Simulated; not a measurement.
TaF3:

```xyz
4
Lattice="3.9012 0.0000 0.0000 0.0000 3.9012 0.0000 0.0000 0.0000 3.9012" Properties=species:S:1:pos:R:3 pbc="T T T"
Ta    0.0000    0.0000    0.0000
F     0.0000    0.0000    1.9506
F     0.0000    1.9506    0.0000
F     1.9506    0.0000    0.0000
```

- Program: an electronic-structure code
- Task: relaxation of cell and atoms
- Functional: PBE
- Potentials or basis: built-in PAW
- Cutoff: 420 eV (not typed: the program's choice for these potentials)
- k mesh: 7 × 7 × 7
- Occupations: fermi-dirac, width 0.05 eV
- Spin: no spin polarisation

At the start: volume 14.84 Å³/atom.

Q: Where does the relaxation end?

A: It ends after 10 steps and the volume is 17.55 Å³/atom (+18.3 %); space group Pm-3m (No. 221, to 0.05 Å).

Step by step:
```csv
step,energy change (eV),largest force (eV/Å),volume (Å³)
1,0.0000,0.0000,59.37
2,-0.6465,0.0000,67.82
3,-0.6504,0.0000,68.70
4,-0.6501,0.0000,68.86
5,-0.7367,0.0000,68.86
6,-0.7414,0.0000,69.95
7,-0.7408,0.0000,70.18
8,-0.7454,0.0000,70.18
9,-0.7453,0.0000,70.22
10,-0.7454,0.0000,70.22
```

Final structure:
```yaml
crystal:
  lattice:
    - [4.12554, 0.00000, 0.00000]
    - [0.00000, 4.12554, 0.00000]
    - [0.00000, 0.00000, 4.12554]
  atoms:
    - { symbol: Ta, position: [0.00000, 0.00000, 0.00000] }
    - { symbol: F, position: [0.00000, 0.00000, 0.50000] }
    - { symbol: F, position: [0.00000, 0.50000, 0.00000] }
    - { symbol: F, position: [0.50000, 0.00000, 0.00000] }
```

Caveat: the volume moved by over 15 %; the plane-wave basis is chosen anew once the cell has moved, so the energies of steps on either side of that aren't comparable; the pressure holds a Pulay correction of +0.5 GPa for the finite cutoff.

Timing: a run of the PBE cell relaxation behind this (4 atoms in its input) took 13 s on 2 threads of Arm Neoverse V1, with a peak memory of 0.33 GiB. Command: `dft run input.yaml --threads 2 --pin off --max-ram 5632MiB --backend cpu --events-out ev --progress --plain --runs-dir out`. The host was shared with other jobs. The program was a development build.
